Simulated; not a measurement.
**What moves the field gradients of Y3SbO7?**

Cell of run 1: a computed structure from the Materials Project (it need not be an observed phase), taken as it stands.

Space group Cmcm (No. 63); a = 7.4196, b = 10.4971, c = 7.4575 Å.

```
site  Wyckoff  site symmetry       x       y       z
  Y1       4b          2/m..  0.5000  0.0000  0.0000
  Y3       8g            ..m  0.7343  0.7345  0.7500
  Sb       4a          2/m..  0.0000  0.0000  0.0000
  O9       4c            m2m  0.5000  0.8626  0.7500
 O11       4c            m2m  0.5000  0.1300  0.7500
 O13       4c            m2m  0.5000  0.5680  0.7500
 O15      16h              1  0.1962  0.1244  0.0300
```

One atom of each set is listed; the run and its k-mesh use a cell of 22 atoms with edges of 6.43, 6.43, 7.46 Å.

All runs are DFT with the program (plane waves and PAW, scalar-relativistic unless spin–orbit coupling is named, Γ-centred meshes, Fermi–Dirac smearing where given) in this cell.

Run 1: PBE, atoms as given; 420 eV, 4×4×3 k-points, smearing 0.02 eV.
Run 2: r2SCAN, atoms as given; 500 eV, 4×4×3 k-points, smearing 0.02 eV.
Run 3: LDA, atoms as given; 420 eV, 4×4×3 k-points, smearing 0.02 eV.

```json
{"run": "1", "Y1 V_zz (η)": "-10.58 (0.94)", "Y3 V_zz (η)": "-8.13 (0.75)", "Sb V_zz (η)": "12.87 (0.32)", "O9 V_zz (η)": "-2.73 (0.68)", "O15 V_zz (η)": "7.67 (0.17)"}
{"run": "2", "Y1 V_zz (η)": "?", "Y3 V_zz (η)": "?", "Sb V_zz (η)": "?", "O9 V_zz (η)": "?", "O15 V_zz (η)": "?"}
{"run": "3", "Y1 V_zz (η)": "-10.62 (0.95)", "Y3 V_zz (η)": "-8.24 (0.73)", "Sb V_zz (η)": "12.76 (0.32)", "O9 V_zz (η)": "-2.75 (0.72)", "O15 V_zz (η)": "7.61 (0.17)"}
```

V_zz in 10²¹ V/m²; 5 of the 7 sets of like atoms are followed.

Question: Estimate the row of run 2.

Answer: Y1: -10.95 (0.95); Y3: -8.33 (0.76); Sb: 13.25 (0.32); O9: -2.90 (0.67); O15: 7.72 (0.18). It lies nearest to run 1, from whose tensors on these sites it differs by 0.44 at most (largest principal value of the difference, on Y1).

Without spin–orbit coupling (the program notes it for Sb and Y) the gradients can shift by some per cent, and by up to a factor of two, as the program warns. With these PAW files V_zz is typically within 2 to 3 % of all-electron values, but misses above 10 % occur on Sb. In runs 1, 3 the atoms aren't at the calculated equilibrium (largest force 0.39, 0.28 eV/Å). The cell isn't the equilibrium one in run 3 (calculated pressure -6 GPa), and the entry's cell may itself be off.

Timing: 3 timed runs behind this (inputs of 22 atoms) took 30 to 50 s of wall time each, on one thread of AMD EPYC 9R14 (Zen 4). Launch command: `dft run input.yaml --threads 1 --pin off --max-ram 2560MiB --backend cpu --events-out ev --progress --plain --runs-dir out`. The hosts were shared with other jobs. The program was a development build.
